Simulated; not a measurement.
EuMn2As2:

```xyz
5
Lattice="4.2870 0.0000 0.0000 -2.1435 3.7127 0.0000 0.0000 0.0000 7.2250" Properties=species:S:1:pos:R:3 pbc="T T T"
Eu    0.0000    0.0000    0.0000
As    2.1435    1.2376    5.3465
As    0.0000    2.4751    1.8785
Mn    2.1435    1.2376    2.7455
Mn    0.0000    2.4751    4.4795
```

```yaml
Program: an electronic-structure code
Task: relaxation of cell and atoms
Functional: PBEsol
Dispersion: D3(BJ)
Potentials_or_basis: built-in PAW
Cutoff: "420 eV (not typed: the program's choice for these potentials)"
k_mesh: 7 × 7 × 4
Occupations: fermi-dirac, width 0.05 eV
Spin: collinear spin, ferromagnetic start
Starting_moments: "[7.0, 0.0, 0.0, 4.0, 4.0] μB"
```

At the start: volume 23.00 Å³/atom.

Task: How do energy, volume and symmetry change on relaxing?

Result: It ends after 9 steps and the volume is 17.65 Å³/atom (-23.2 %); space group P-3m1 (No. 164, to 0.05 Å); moment 10.91 μB per cell.

Step by step:
| step | energy change (eV) | largest force (eV/Å) | volume (Å³) |
| --- | --- | --- | --- |
| 1 | 0.0000 | 0.2695 | 114.99 |
| 2 | -0.3899 | 1.1100 | 99.19 |
| 3 | -0.7831 | 0.8701 | 85.17 |
| 4 | -0.8706 | 0.5512 | 88.06 |
| 5 | -0.9020 | 0.1337 | 88.19 |
| 6 | -0.9051 | 0.0407 | 88.29 |
| 7 | -0.9056 | 0.0050 | 88.23 |
| 8 | -0.9056 | 0.0002 | 88.27 |
| 9 | -0.9000 | 0.0003 | 88.27 |

Final structure:
```xyz
5
Lattice="3.8463 0.0000 0.0000 -1.9232 3.3310 0.0000 0.0000 0.0000 6.8894" Properties=species:S:1:pos:R:3 pbc="T T T"
Eu    0.0000    0.0000    0.0000
As    1.9232    1.1103    5.0227
As    0.0000    2.2207    1.8667
Mn    1.9232    1.1103    2.6767
Mn    0.0000    2.2207    4.2127
```

Caveat: the volume moved by over 15 %; the plane-wave basis is chosen anew once the cell has moved, so the energies of steps on either side of that aren't comparable; the volume moved by -23 % from the deposited cell, more than functionals usually miss; without U or exact exchange the f levels are misplaced, which can close gaps and shift moments and volumes; only a ferromagnetic start was run, and an antiferromagnetic order may lie lower in energy; the PAW data sets come from PBE, with cores solved anew for the run's functional, which leaves a small shift of forces and pressure.

Run time: the PBEsol+D3(BJ) cell relaxation behind this (5 atoms in its input) took 2.6 min of wall time on 2 threads of AMD EPYC 7R13 (Zen 3), with a peak memory of 0.82 GiB. The command was `dft run input.yaml --threads 2 --pin off --max-ram 5632MiB --backend cpu --events-out ev --progress --plain --runs-dir out`. The host was shared, so the time is rough. The program was a development build.
